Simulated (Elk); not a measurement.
## DySb: computed DOS

```
Dy Sb
1.0
     0.00000    3.09524    3.09524
     3.09524    0.00000    3.09524
     3.09524    3.09524    0.00000
Dy Sb
1 1
Direct
  0.00000 0.00000 0.00000
  0.50000 0.50000 0.50000
```

Structure from Materials Project entry mp-1007 (possibly hypothetical), not relaxed further.

Where the f shell is localised, expect the real compound to differ from this run without U.

Runs of this kind can end on a higher state of the open shell or of the magnetic order, so this needn't be the ground state of the method.

No spin–orbit coupling, which matters for the heavy atoms here.

The calculation used DFT, PBE, all-electron APW+lo, Dirac cores, scalar-relativistic bands (Elk 11.2.3 with local patches).

Numerical set-up: a Γ-centred 8×8×8 k mesh, Fermi–Dirac smearing of 0.0816 eV, R·Kmax = 8 on the mean sphere radius, lmax = 10, spin-polarised from start moments Dy1 up, ending with a cell moment of 4.80 μB; no run of a second program bears this one out, and levels, gaps and moments can depend on Elk's basis and start.

States per eV and cell, averaged over 0.6 eV, from -9.6 to 5.9 eV, with energies (bin centres) from the Fermi level; empty bins are left out. The partial columns, the largest 3 alone, are parts inside the muffin-tin spheres by angular momentum, or the part between the spheres (interstitial), summed over atoms of an element and both spins.

```json
{"E (eV)": "-9.4", "spin-up": "0.07", "spin-down": "0.05", "Dy f": "0.00", "interstitial": "0.04", "Dy d": "0.00"}
{"E (eV)": "-8.8", "spin-up": "0.35", "spin-down": "0.29", "Dy f": "0.00", "interstitial": "0.22", "Dy d": "0.00"}
{"E (eV)": "-8.2", "spin-up": "1.18", "spin-down": "1.16", "Dy f": "0.01", "interstitial": "0.67", "Dy d": "0.05"}
{"E (eV)": "-7.6", "spin-up": "0.13", "spin-down": "0.23", "Dy f": "0.00", "interstitial": "0.10", "Dy d": "0.01"}
{"E (eV)": "-4.2", "spin-up": "0.00", "spin-down": "0.00", "Dy f": "0.00", "interstitial": "0.00", "Dy d": "0.00"}
{"E (eV)": "-3.6", "spin-up": "6.67", "spin-down": "0.07", "Dy f": "6.32", "interstitial": "0.25", "Dy d": "0.02"}
{"E (eV)": "-3.0", "spin-up": "4.55", "spin-down": "0.51", "Dy f": "4.03", "interstitial": "0.57", "Dy d": "0.06"}
{"E (eV)": "-2.4", "spin-up": "2.34", "spin-down": "0.84", "Dy f": "1.58", "interstitial": "0.86", "Dy d": "0.09"}
{"E (eV)": "-1.9", "spin-up": "0.62", "spin-down": "0.47", "Dy f": "0.05", "interstitial": "0.54", "Dy d": "0.09"}
{"E (eV)": "-1.3", "spin-up": "1.53", "spin-down": "1.61", "Dy f": "0.12", "interstitial": "1.41", "Dy d": "0.43"}
{"E (eV)": "-0.7", "spin-up": "1.15", "spin-down": "2.29", "Dy f": "1.06", "interstitial": "1.06", "Dy d": "0.34"}
{"E (eV)": "-0.1", "spin-up": "0.36", "spin-down": "4.58", "Dy f": "4.30", "interstitial": "0.31", "Dy d": "0.09"}
{"E (eV)": "0.5", "spin-up": "0.11", "spin-down": "3.05", "Dy f": "2.73", "interstitial": "0.22", "Dy d": "0.08"}
{"E (eV)": "1.0", "spin-up": "0.15", "spin-down": "3.90", "Dy f": "3.66", "interstitial": "0.21", "Dy d": "0.10"}
{"E (eV)": "1.6", "spin-up": "0.37", "spin-down": "0.22", "Dy f": "0.05", "interstitial": "0.26", "Dy d": "0.19"}
{"E (eV)": "2.2", "spin-up": "0.63", "spin-down": "0.43", "Dy f": "0.04", "interstitial": "0.49", "Dy d": "0.40"}
{"E (eV)": "2.8", "spin-up": "0.85", "spin-down": "0.67", "Dy f": "0.04", "interstitial": "0.66", "Dy d": "0.63"}
{"E (eV)": "3.3", "spin-up": "1.41", "spin-down": "0.80", "Dy f": "0.03", "interstitial": "0.84", "Dy d": "1.05"}
{"E (eV)": "3.9", "spin-up": "1.89", "spin-down": "1.44", "Dy f": "0.03", "interstitial": "1.16", "Dy d": "1.66"}
{"E (eV)": "4.5", "spin-up": "1.13", "spin-down": "1.79", "Dy f": "0.02", "interstitial": "0.94", "Dy d": "1.53"}
{"E (eV)": "5.1", "spin-up": "1.20", "spin-down": "1.18", "Dy f": "0.03", "interstitial": "0.79", "Dy d": "1.17"}
{"E (eV)": "5.7", "spin-up": "0.92", "spin-down": "1.26", "Dy f": "0.03", "interstitial": "0.81", "Dy d": "0.90"}
```

Question: Which of the resolved shells contributes most within 0.3 eV of the Fermi level?

Answer: Dy f, with 89 % of all states there; Sb p follows with 3 %.

Question: Where is the centre of the filled Dy f states between -15 eV and the top of the filled states?

Answer: -2.52 eV from the Fermi level.

Time and hardware: the Elk run behind this (2 atoms in its input) took 3.5 min on one thread (processor not recorded).
